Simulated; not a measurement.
Simulated. Plane-wave DFT: natural occupations of the f shells on orthogonalised atomic orbitals at the end of the run, rising, by spin; atoms or cell relaxed as the task says.

```
cell
1.0
    -4.0084    4.0084    4.0084
     4.0084   -4.0084    4.0084
     4.0084    4.0084   -4.0084
Eu Nb O
4 4 12
Direct
  0.5000 0.5000 0.5000
  0.0000 0.0000 0.5000
  0.0000 0.5000 0.0000
  0.5000 0.0000 0.0000
  0.5000 0.0000 0.5000
  0.0000 0.5000 0.5000
  0.0000 0.0000 0.0000
  0.5000 0.5000 0.0000
  0.5000 0.7500 0.2500
  0.0000 0.2500 0.2500
  0.0000 0.7500 0.7500
  0.5000 0.2500 0.7500
  0.7500 0.5000 0.2500
  0.2500 0.0000 0.2500
  0.2500 0.5000 0.7500
  0.7500 0.0000 0.7500
  0.7500 0.7500 0.0000
  0.2500 0.2500 0.0000
  0.2500 0.7500 0.5000
  0.7500 0.2500 0.5000
```

Starting moments (μB): Eu number 1 7.45, Eu number 2 7.45, Eu number 3 7.45, Eu number 4 7.45; others 0.

cell charge: 0 e
spin: collinear
scf start: atoms
lower state search: off
functional: PBEsol
wave cutoff: 420 eV
k mesh: 4, 4, 4
k shift: 0.5, 0.5, 0.5 mesh steps
gaussian smearing: 0.05 eV
task: single point

How are the f shells occupied at the end?



```
shell atom  shell element  shell spin  shell occupation 1 (e)  shell occupation 2 (e)  shell occupation 3 (e)  shell occupation 4 (e)  shell occupation 5 (e)  shell occupation 6 (e)  shell occupation 7 (e)
         1             Eu          up                    0.95                    0.99                    0.99                    0.99                    0.99                    0.99                    0.99
         1             Eu        down                       0                       0                       0                    0.01                    0.01                    0.01                    0.01
         2             Eu          up                    0.95                    0.99                    0.99                    0.99                    0.99                    0.99                    0.99
         2             Eu        down                       0                       0                       0                    0.01                    0.01                    0.01                    0.01
         3             Eu          up                    0.95                    0.99                    0.99                    0.99                    0.99                    0.99                    0.99
         3             Eu        down                       0                       0                       0                    0.01                    0.01                    0.01                    0.01
         4             Eu          up                    0.95                    0.99                    0.99                    0.99                    0.99                    0.99                    0.99
         4             Eu        down                       0                       0                       0                    0.01                    0.01                    0.01                    0.01
```

Caveats: 4f shell without a U, which puts 4f levels too near the Fermi level; occupations loosely converged; open f or d shells may hold a state above the lowest.

Wall-clock times: PBEsol single point (20 atoms), 5.5 s; PBEsol cell relaxation (5 atoms), 7.5 s. They ran on 8 threads of Intel Xeon 6975P-C (Granite Rapids). Launch command: `dft run input.yaml --threads 8 --pin off --max-ram 14336MiB --backend cpu --events-out ev --progress --plain --runs-dir out`. This isn't a like-for-like benchmark. The hosts were shared, so the times are rough. The program was a development build.
